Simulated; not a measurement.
# A point defect in C: Li interstitial

Aim: make a Li interstitial in a supercell of 18 atoms of C, relax it, and find its formation energy, moment and surroundings.

Computed with an electronic-structure code (DFT PBE+D3(BJ), scalar-relativistic, plane waves, PAW, unless a step's input says otherwise).

4 further runs of the same task are left out: 4 set aside as unsound or not needed.

**1. The starting structure**

It takes space group P6/mmm (No. 191, hexagonal). Conventional cell: a = 2.465 Å, b = 2.465 Å, c = 3.567 Å, α = 90.00°, β = 90.00°, γ = 120.00°. C (site symmetry -6m2) has 3 C at 1.42 Å as nearest neighbours.

Structure file:

```cif
data_structure
_symmetry_space_group_name_H-M 'P 1'
_symmetry_Int_Tables_number 1
_cell_length_a 2.4647
_cell_length_b 2.4647
_cell_length_c 3.5674
_cell_angle_alpha 90.000
_cell_angle_beta 90.000
_cell_angle_gamma 120.000
_cell_volume 18.77
loop_
_atom_site_label
_atom_site_type_symbol
_atom_site_fract_x
_atom_site_fract_y
_atom_site_fract_z
_atom_site_occupancy
C1 C 0.33333 0.66667 0.00000 1
C2 C 0.66667 0.33333 0.00000 1
```

It goes back to an entry of the Materials Project, which need not be the stable form.

It is the result of an earlier relaxation at this level (volume 9.38 Å³/atom; gap on the mesh: none (metal)).

**2. Host supercell without the defect**

Input file input.yaml:

```yaml
crystal:
  lattice:
    - [3.6971072155, -2.1345258462, 3.5674262738]
    - [1.0e-10, 4.2690516922, 3.5674262738]
    - [-3.6971072156, -2.1345258461, 3.5674262738]
  atoms:
    - { symbol: C, position: [0.2222222222, 0.2222222222, 0.5555555556] }
    - { symbol: C, position: [0.8888888889, 0.5555555556, 0.5555555556] }
    - { symbol: C, position: [0.5555555556, 0.2222222222, 0.2222222222] }
    - { symbol: C, position: [0.8888888889, 0.2222222222, 0.8888888889] }
    - { symbol: C, position: [0.2222222222, 0.5555555556, 0.2222222222] }
    - { symbol: C, position: [0.5555555556, 0.8888888889, 0.5555555556] }
    - { symbol: C, position: [0.8888888889, 0.8888888889, 0.2222222222] }
    - { symbol: C, position: [0.5555555556, 0.5555555556, 0.8888888889] }
    - { symbol: C, position: [0.2222222222, 0.8888888889, 0.8888888889] }
    - { symbol: C, position: [0.4444444444, 0.1111111111, 0.4444444444] }
    - { symbol: C, position: [0.1111111111, 0.4444444444, 0.4444444444] }
    - { symbol: C, position: [0.7777777778, 0.1111111111, 0.1111111111] }
    - { symbol: C, position: [0.1111111111, 0.1111111111, 0.7777777778] }
    - { symbol: C, position: [0.4444444444, 0.4444444444, 0.1111111111] }
    - { symbol: C, position: [0.7777777778, 0.7777777778, 0.4444444444] }
    - { symbol: C, position: [0.1111111111, 0.7777777778, 0.1111111111] }
    - { symbol: C, position: [0.7777777778, 0.4444444444, 0.7777777778] }
    - { symbol: C, position: [0.4444444444, 0.7777777778, 0.7777777778] }
basis:
  ecutwfc: 420
  xc_grid: 2
kpoints:
  mp_grid: { grid: [7, 7, 7], shift: [0.0, 0.0, 0.0] }
hamiltonian:
  xc: pbe
  dispersion: d3bj
scf:
  occupations: { method: gaussian, width: 0.1 }
output:
  forces: true
  stress: true
  eigenvalues: true
```

Launch:

```sh
dft run input.yaml --threads 4 --pin off --max-ram 8192MiB --backend cpu --events-out ev --progress --plain --runs-dir out
```

The program printed, shortened:

```text
Warning: RAYON_NUM_THREADS=4 ignored (pool sized by the plan → 4); use --threads N
[...]
Pseudopotentials: kind: paw
Pseudopotential: C, paw, valence charge 4, recommended cutoff 420 eV (normal), C.paw
Functional definition: PBE
[...]
Crystal: 18 atoms, lattice volume = 168.916 Å³
Basis set: ecut = 420 eV, 3317 PW (Γ), exchange–correlation on 80×80×80 points (8 copies of the dense FFT grid, shifted against one another)
Bands: 54, of which v1, the nominal top of the filled ones, is band 36 counted from 1 (35 counted from 0)
Symmetry: 108 space group operations
Space group: P6/mmm (ITA 191), of the structure as read, at distance tolerance 5.5e-5 Å
k-points: 44 of 343
[...]
SCF iter   1: F=—  HF=-4519.381647 eV  |F-HF|=—  |Δ(HF+E_count)|=         —  Δρ=3.08e-3  dr2=2.19e-2  ethr=1.77e-3  ⟨swp⟩=9.7  Hψ=12974  notcnv=0  defer=141
[...]
SCF iter   6: F=-4519.376958 eV  HF=-4519.376958 eV  |F-HF|=6.80e-9  |Δ(HF+E_count)|=   1.04e-6  Δρ=2.01e-6  dr2=2.99e-9  ethr=1.39e-10  ⟨swp⟩=13.4  Hψ=9521  notcnv=0
the search or the solves at the SCF's close seem to have found levels that the self-consistency loop had missed (the run counts 1). By its estimate they hold under 1e-12 electrons; where the run keeps them, the occupations were computed again with them
[...]
SCF converged after 6 iterations
Free energy (F): -4519.376958 eV
[...]
E sigma→0 (E₀):  -4519.376431 eV
Entropy (-TS):   -0.001055 eV (-0.059 meV/atom)
Fermi energy:    6.280983 eV
[...]
--- Forces (eV/Å), atoms counted from 1 ---
  atom   1  C     -0.00000000     0.00000000    -0.00002380
  atom   2  C     -0.00000000     0.00000000    -0.00002380
  atom   3  C     -0.00000000     0.00000000    -0.00002380
  atom   4  C     -0.00000000     0.00000000    -0.00002380
  atom   5  C     -0.00000000     0.00000000    -0.00002380
  atom   6  C     -0.00000000     0.00000000    -0.00002380
  atom   7  C     -0.00000000     0.00000000    -0.00002380
  atom   8  C     -0.00000000     0.00000000    -0.00002380
[...]
--- Stress (GPa, compression-positive) ---
       -0.029794      -0.000000       0.000000
       -0.000000      -0.029794      -0.000000
        0.000000      -0.000000       0.051234
  P = ⅓ Tr σ = -0.0028 GPa (-0.028 kbar)
--- Band table (eV; the first three rows and the last of 44) ---
[...]
```

It took 6 s on 4 threads of Arm Neoverse V2, shared host; peak memory 0.69 GiB.

The supercell's rows, in vectors of the relaxed cell: 1 -1 1; 1 2 1; -2 -1 1.

**3. Setting up the defect**

The extra atom is put at (0.167, 0.167, 0.167) of the supercell, the middle of a void of radius 2.28 Å. The other atoms start on their ideal sites. Its neighbours are 12 C at 2.28 Å.

**4. Relaxation at the host's cell**

Changes to input.yaml since step 2:

```diff
@@ -24,2 +24,3 @@
     - { symbol: C, position: [0.4444444444, 0.7777777778, 0.7777777778] }
+    - { symbol: Li, position: [0.1666666667, 0.1666666667, 0.1666666667] }
 basis:
@@ -36,3 +37,7 @@
   forces: true
-  stress: true
+  stress: false
   eigenvalues: true
+relax:
+  adjacent_minimum: "off"
+  f_tol: 0.025
+  max_steps: 45
```

Launch:

```sh
dft run input.yaml --threads 4 --pin off --max-ram 8192MiB --backend cpu --events-out ev --progress --plain --runs-dir out
```

The program printed:

```text
Warning: RAYON_NUM_THREADS=4 ignored (pool sized by the plan → 4); use --threads N
Engine: dft, aarch64-unknown-linux-gnu
[... 2 set-up lines as earlier in the session ...]
Pseudopotential: Li, paw, valence charge 3, recommended cutoff 420 eV (normal), Li.paw
[... 1 set-up line as earlier in the session ...]
  parameter kappa = 0.804
  parameter beta = 0.06672455060314922
  exchange = pbe_x(kappa = kappa, mu = beta*pi^2/3)
  correlation = pbe_c(beta = beta)
Crystal: 19 atoms, lattice volume = 168.916 Å³
Basis set: ecut = 420 eV, 3317 PW (Γ), exchange–correlation on 80×80×80 points (8 copies of the dense FFT grid, shifted against one another)
Bands: 57, of which v1, the nominal top of the filled ones, is band 38 counted from 1 (37 counted from 0)
Symmetry: 12 space group operations
Space group: R-3m (ITA 166), of the structure as read, at distance tolerance 5.5e-5 Å
k-points: 44 of 343
Non-local potential: C, projectors of the file, l = 0: 2, l = 1: 2, l = 2: 1
Non-local potential: Li, projectors of the file, l = 0: 3, l = 1: 2, l = 2: 1
PAW form: soft (Blöchl's): semilocal exchange-correlation on the pseudo side does not see the compensation charge
PAW one-centre angular grid: C, 110 points (default); XC on 64 Gauss nodes
PAW one-centre angular grid: Li, 110 points (default); XC on 64 Gauss nodes
Initial density: superposition of atomic densities (neutral atoms: chi_scale 0, normalization atom), corrected by the library's trained network
Initial wavefunctions: pseudopotential atomic-orbital guess
Functional: x = pbe(κ = 0.804, μ = 0.2195149727645171), c = pbe(β = 0.06672455060314922)
SCF iter   1: F=—  HF=-4724.195203 eV  |F-HF|=—  |Δ(HF+E_count)|=         —  Δρ=3.20e-3  dr2=1.63e-2  ethr=1.77e-3  ⟨swp⟩=9.5  Hψ=13778  notcnv=0  defer=240
preconditioner: auto → LDOS  [metal: Δε(μ)=0.067 eV  Ē_g=15.651 eV  σ=0.100 eV  W_gap=0.36  n_scr=32 (ndim 8)  ℏωp=24.4 eV  f_vac=0.042  D(μ)=2.73/eV (n_scr^D=18)  β→1.0]
SCF iter   2: F=—  HF=-4724.195999 eV  |F-HF|=—  |Δ(HF+E_count)|=   7.96e-4  Δρ=9.63e-4  dr2=1.51e-3  ethr=2.18e-5  ⟨swp⟩=2.1  Hψ=4332  notcnv=0  defer=302
SCF iter   3: F=—  HF=-4724.195746 eV  |F-HF|=—  |Δ(HF+E_count)|=   2.54e-4  Δρ=3.05e-4  dr2=2.30e-4  ethr=2.02e-6  ⟨swp⟩=2.0  Hψ=3471  notcnv=0  defer=302
iter 4 did not close the SCF: its close was put off for the readings that it lacked (scf_convergence_deferred on its scf_iter line)
SCF iter   4: F=-4724.195674 eV  HF=-4724.195679 eV  |F-HF|=5.05e-6  |Δ(HF+E_count)|=   6.66e-5  Δρ=7.16e-5  dr2=1.10e-5  ethr=3.06e-7  ⟨swp⟩=2.0  Hψ=3338  notcnv=0  defer=302
iter 5 did not close the SCF: its close was put off for the readings that it lacked (scf_convergence_deferred on its scf_iter line)
SCF iter   5: F=-4724.195677 eV  HF=-4724.195677 eV  |F-HF|=1.69e-7  |Δ(HF+E_count)|=   2.58e-6  Δρ=1.25e-5  dr2=4.43e-7  ethr=1.47e-8  ⟨swp⟩=2.0  Hψ=3444  notcnv=0  defer=302
SCF iter   6: F=-4724.195677 eV  HF=-4724.195677 eV  |F-HF|=2.65e-9  |Δ(HF+E_count)|=   6.40e-8  Δρ=2.75e-6  dr2=1.31e-8  ethr=5.91e-10  ⟨swp⟩=15.6  Hψ=13621  notcnv=0
SCF 1 converged in 6 iterations: F = -4724.195677 eV  dr2 = 1.31e-8
relax step   1: F+E_penalty+E_count = -4724.19567664 eV  Δ(F+E_penalty+E_count) = +0.000e0 eV  max|allowed force component| = 2.031e-1 eV/Å  Δτ_max = 0.0000 Å  (6 SCF iters, dr2 threshold 1.56e-5 eV, accepted)
Initial density: handed on by an earlier stage of this run
Initial wavefunctions: those handed on with the density
iter 1 solved again at ethr=4.01e-5 eV; its pass at ethr=3.10e-3 eV (dr2=3.01e-2 eV) is discarded
SCF iter   1: F=—  HF=-4724.224869 eV  |F-HF|=—  |Δ(HF+E_count)|=         —  Δρ=4.89e-3  dr2=2.91e-2  ethr=4.01e-5  ⟨swp⟩=2.0  Hψ=7222  notcnv=0  defer=570
preconditioner: auto → LDOS  [metal: Δε(μ)=0.064 eV  Ē_g=15.624 eV  σ=0.100 eV  W_gap=0.34  n_scr=32 (ndim 8)  ℏωp=24.4 eV  f_vac=0.045  D(μ)=2.76/eV (n_scr^D=18)  β→1.0]
SCF iter   2: F=—  HF=-4724.218078 eV  |F-HF|=—  |Δ(HF+E_count)|=   6.79e-3  Δρ=1.97e-3  dr2=7.88e-3  ethr=3.88e-5  ⟨swp⟩=2.0  Hψ=3376  notcnv=0  defer=570
SCF iter   3: F=—  HF=-4724.215156 eV  |F-HF|=—  |Δ(HF+E_count)|=   2.92e-3  Δρ=1.96e-4  dr2=2.52e-5  ethr=1.05e-5  ⟨swp⟩=2.0  Hψ=3159  notcnv=0  defer=570
SCF iter   4: F=—  HF=-4724.215166 eV  |F-HF|=—  |Δ(HF+E_count)|=   1.03e-5  Δρ=2.12e-5  dr2=5.94e-7  ethr=3.44e-9  ⟨swp⟩=15.0  Hψ=15780  notcnv=0
SCF iter   5: F=-4724.215166 eV  HF=-4724.215166 eV  |F-HF|=8.96e-9  |Δ(HF+E_count)|=   4.75e-8  Δρ=4.13e-6  dr2=3.44e-8  ethr=7.92e-10  ⟨swp⟩=2.1  Hψ=7668  notcnv=0
SCF 2 converged in 5 iterations: F = -4724.215166 eV  dr2 = 3.44e-8
relax step   2: F+E_penalty+E_count = -4724.21516629 eV  Δ(F+E_penalty+E_count) = -1.949e-2 eV  max|allowed force component| = 6.384e-2 eV/Å  Δτ_max = 0.0196 Å  (5 SCF iters, dr2 threshold 2.58e-6 eV, accepted)
SCF iter   1: F=—  HF=-4724.218758 eV  |F-HF|=—  |Δ(HF+E_count)|=         —  Δρ=2.08e-3  dr2=5.37e-3  ethr=6.83e-5  ⟨swp⟩=2.0  Hψ=5074  notcnv=0  defer=567
preconditioner: auto → LDOS  [metal: Δε(μ)=0.060 eV  Ē_g=15.613 eV  σ=0.100 eV  W_gap=0.32  n_scr=32 (ndim 8)  ℏωp=24.4 eV  f_vac=0.045  D(μ)=2.77/eV (n_scr^D=18)  β→1.0]
SCF iter   2: F=—  HF=-4724.217546 eV  |F-HF|=—  |Δ(HF+E_count)|=   1.21e-3  Δρ=8.76e-4  dr2=1.57e-3  ethr=7.16e-6  ⟨swp⟩=2.0  Hψ=4185  notcnv=0  defer=567
SCF iter   3: F=—  HF=-4724.216967 eV  |F-HF|=—  |Δ(HF+E_count)|=   5.78e-4  Δρ=8.20e-5  dr2=4.05e-6  ethr=2.09e-6  ⟨swp⟩=2.0  Hψ=3152  notcnv=0  defer=567
SCF iter   4: F=—  HF=-4724.216981 eV  |F-HF|=—  |Δ(HF+E_count)|=   1.41e-5  Δρ=1.09e-5  dr2=1.97e-7  ethr=5.40e-9  ⟨swp⟩=2.2  Hψ=3579  notcnv=0  defer=567
SCF iter   5: F=-4724.216981 eV  HF=-4724.216981 eV  |F-HF|=1.48e-9  |Δ(HF+E_count)|=   1.40e-8  Δρ=2.16e-6  dr2=8.25e-9  ethr=1.33e-10  ⟨swp⟩=12.9  Hψ=12902  notcnv=0
SCF 3 converged in 5 iterations: F = -4724.216981 eV  dr2 = 8.25e-9
relax step   3: F+E_penalty+E_count = -4724.21698128 eV  Δ(F+E_penalty+E_count) = -1.815e-3 eV  max|allowed force component| = 1.448e-2 eV/Å  Δτ_max = 0.0086 Å  (5 SCF iters, accepted)
SCF converged after 5 iterations
Free energy (F): -4724.216981 eV
Harris-Foulkes:  -4724.216981 eV  (|F-HF|=1.48e-9)
Internal energy: -4724.203141 eV  (E = F + TS)
E sigma→0 (E₀):  -4724.210061 eV
Entropy (-TS):   -0.013841 eV (-0.728 meV/atom)
Fermi energy:    7.798156 eV
--- Per-component energies (eV) ---
  E_band       = -241.946219
  E_kinetic    = 1670.092864
  E_local      = -3049.647427  (includes V_loc(G=0)·N_el)
  E_nonlocal   = 458.274453
  E_hartree    = 952.191646
  E_xc         = -878.729461
  E_vxc        = -1088.977245  (∫ρ·V_xc dr)
  E_paw        = -1809.903112  (= ΣΔE_a)
  E_vpaw       = -136.071065  (= ΣTr[D̂ρ^β])
  E_aug_tail   = 0.000147  (compensation charges beyond the density's cutoff)
  E_ewald      = -2063.915882
  E_disp       = -2.566369  (pairwise vdW)
  E_smearing   = -0.013841  (= −TS)
  E_closure    = 0.000000  (closes the sum)
  Σ components = -4724.216981   (vs F -4724.216981, Δ=0.00e0)
--- Forces (eV/Å), atoms counted from 1 ---
  atom   1  C     -0.00159139    -0.00091879     0.00319415
  atom   2  C      0.00384686    -0.00222099    -0.01447530
  atom   3  C      0.00159139    -0.00091879     0.00319415
  atom   4  C      0.00000000     0.00201251     0.00162766
  atom   5  C      0.00000000     0.00183757     0.00319415
  atom   6  C      0.00000000     0.00444197    -0.01447530
  atom   7  C     -0.00174288    -0.00100625     0.00162766
  atom   8  C     -0.00384686    -0.00222099    -0.01447530
  atom   9  C      0.00174288    -0.00100625     0.00162766
  atom  10  C     -0.00000000    -0.00201251    -0.00162766
  atom  11  C     -0.00174288     0.00100625    -0.00162766
  atom  12  C     -0.00159139     0.00091879    -0.00319415
  atom  13  C      0.00159139     0.00091879    -0.00319415
  atom  14  C      0.00174288     0.00100625    -0.00162766
  atom  15  C      0.00384686     0.00222099     0.01447530
  atom  16  C     -0.00000000    -0.00183757    -0.00319415
  atom  17  C     -0.00000000    -0.00444197     0.01447530
  atom  18  C     -0.00384686     0.00222099     0.01447530
  atom  19  Li    -0.00000000    -0.00000000    -0.00000000
  max |Σ_I F_I| component: 8.24e-18 eV/Å
--- Band table (eV; the first three rows and the last of 44) ---
  k-point 0: bands = ["-39.7854", "-12.8178", "-10.3248", "-10.1162", "-10.1162", "-10.0389", "-10.0035", "-10.0035", "-5.9001", "-5.9001", "-5.7817", "-5.7817", "-3.8380", "-3.7353", "-2.7966", "-2.7966", "-2.7946", "-2.7946", "-2.7626", "-2.7562", "-0.2404", "1.0356", "1.0356", "1.0418", "1.0831", "1.0831", "1.1427", "1.5370", "1.5370", "1.6269", "1.8361", "1.8837", "1.8837", "3.8270", "3.8270", "7.1604", "7.1604", "7.2848", "7.2848", "10.3819", "11.2553", "11.2553", "11.3599", "11.4279", "11.4279", "11.5769", "14.2769", "14.4638", "14.4638", "14.5611", "14.6289", "14.6289", "15.0776", "15.0776", "15.4179", "15.4179", "16.7176"]
  k-point 1: bands = ["-39.7854", "-12.7607", "-10.8283", "-10.4223", "-10.3549", "-9.7526", "-9.6674", "-9.2940", "-6.5180", "-6.4870", "-5.4198", "-5.3888", "-4.0016", "-3.5029", "-3.4114", "-3.3925", "-3.3720", "-2.1414", "-2.1229", "-1.5332", "-0.2161", "0.7032", "0.7357", "0.7681", "1.0251", "1.0949", "1.1168", "1.1781", "1.3317", "1.4765", "2.2123", "2.3641", "2.5185", "3.6031", "3.7089", "6.4248", "6.4415", "7.9405", "7.9479", "9.9401", "10.5309", "10.7709", "10.8714", "11.9157", "11.9633", "12.8687", "14.3261", "14.5010", "14.5813", "14.6321", "14.8632", "14.9247", "15.0242", "15.1746", "15.2553", "15.4849", "16.2554"]
  k-point 2: bands = ["-39.7854", "-12.5902", "-11.4149", "-10.6276", "-10.5457", "-9.2601", "-9.1858", "-8.4453", "-7.2732", "-7.2259", "-5.1525", "-5.1304", "-5.0876", "-3.9563", "-3.9221", "-2.7064", "-2.6115", "-1.4923", "-1.4803", "-0.2912", "-0.1312", "0.0560", "0.1073", "0.5587", "0.6126", "0.8333", "0.8571", "0.8597", "0.9844", "1.9291", "2.9053", "2.9797", "3.0891", "3.2503", "3.3905", "5.5789", "5.6140", "8.5856", "8.5880", "8.7089", "10.2352", "10.3115", "10.9647", "12.4080", "12.4143", "13.6490", "14.2567", "14.3697", "14.9398", "15.1093", "15.1362", "15.2332", "15.4096", "15.5865", "15.7382", "15.9809", "16.0536"]
  k-point 43: bands = ["-39.7854", "-12.6014", "-10.8824", "-10.4973", "-10.4510", "-9.8108", "-9.7349", "-9.3777", "-6.3928", "-6.3594", "-5.3042", "-5.2824", "-4.0543", "-3.4809", "-3.4507", "-3.3843", "-3.3167", "-2.1886", "-2.1639", "-1.5807", "-1.5109", "0.6887", "0.7231", "0.7487", "1.0715", "1.0805", "1.4492", "1.5880", "1.9419", "1.9705", "2.7931", "2.9182", "3.1193", "3.6259", "3.7294", "5.3603", "5.3768", "6.9280", "6.9603", "10.5144", "11.2421", "11.2506", "12.3969", "12.4050", "12.9732", "13.2765", "13.4665", "14.1210", "14.3339", "14.4533", "14.5028", "14.7163", "14.8433", "14.8900", "15.0499", "15.1032", "15.2301"]
--- Relaxed structure (3 steps of the walk, 3 accepted, 0 SCFs on fresh bases) ---
  F+E_penalty+E_count = -4724.21698128 eV   max|allowed force component| = 1.448e-2 eV/Å
  atoms:
    - { symbol: C, position: [0.22449063032575722, 0.22449063032575722, 0.5578796391828397] }
    - { symbol: C, position: [0.888570355913953, 0.5562193405592106, 0.5562193405592106] }
    - { symbol: C, position: [0.5578796391828396, 0.22449063032575725, 0.22449063032575728] }
    - { symbol: C, position: [0.8859933573602864, 0.22017903898161562, 0.8859933573602865] }
    - { symbol: C, position: [0.22449063032575722, 0.5578796391828396, 0.22449063032575725] }
    - { symbol: C, position: [0.5562193405592106, 0.8885703559139531, 0.5562193405592107] }
    - { symbol: C, position: [0.8859933573602866, 0.8859933573602865, 0.22017903898161578] }
    - { symbol: C, position: [0.5562193405592105, 0.5562193405592106, 0.8885703559139532] }
    - { symbol: C, position: [0.22017903898161573, 0.8859933573602865, 0.8859933573602867] }
    - { symbol: C, position: [0.4473399759730469, 0.11315429435171767, 0.447339975973047] }
    - { symbol: C, position: [0.11315429435171764, 0.44733997597304687, 0.44733997597304687] }
    - { symbol: C, position: [0.7754536941504938, 0.10884270300757606, 0.10884270300757604] }
    - { symbol: C, position: [0.10884270300757617, 0.10884270300757609, 0.7754536941504939] }
    - { symbol: C, position: [0.44733997597304687, 0.44733997597304687, 0.11315429435171764] }
    - { symbol: C, position: [0.7771139927741229, 0.7771139927741226, 0.44476297741938037] }
    - { symbol: C, position: [0.10884270300757609, 0.7754536941504937, 0.10884270300757604] }
    - { symbol: C, position: [0.7771139927741226, 0.44476297741938026, 0.7771139927741226] }
    - { symbol: C, position: [0.44476297741938037, 0.7771139927741226, 0.7771139927741227] }
    - { symbol: Li, position: [0.16666666666666669, 0.16666666666666669, 0.16666666666666669] }
```

Run time: 18 s. Hardware: 4 threads of Arm Neoverse V2, shared host; peak memory 0.73 GiB.

The steps of the relaxation:

```
step  energy from step 1 (eV/cell)  largest force component (eV/Å)
   1                        0.0000                          0.2031
   2                       -0.0195                          0.0638
   3                       -0.0213                          0.0145
```

Step 1 is the start.

The largest move, 0.03 Å, is shared by several atoms, C4 among them.

**5. Putting the energies together**

| charge | E(defect cell) - E(host) (eV) | formation energy (eV) | moment over the host's (μB) | largest move (Å) | neighbours |
| --- | --- | --- | --- | --- | --- |
| 0 | -204.834 | 0.04 | 0.00 | 0.03 | 6 C at 2.30 Å, 6 C at 2.31 Å |

Atoms are taken from and returned to the elements' standard states: Li -204.869 eV an atom at this level.

**6. Outcome**

| quantity | value |
| --- | --- |
| formation energy, neutral | 0.04 eV |
| nearest atoms after relaxation, one image of each, neutral | 6 C at 2.30 Å, 6 C at 2.31 Å |

Forming the neutral defect takes 0.04 eV with the elements as reservoirs. Spin polarisation was off in the neutral run, so a moment could not show there. A cell of 18 sites leaves finite-size errors of tenths of an eV, or more where the defect fills or empties host bands. A distortion of lower symmetry was not tried.
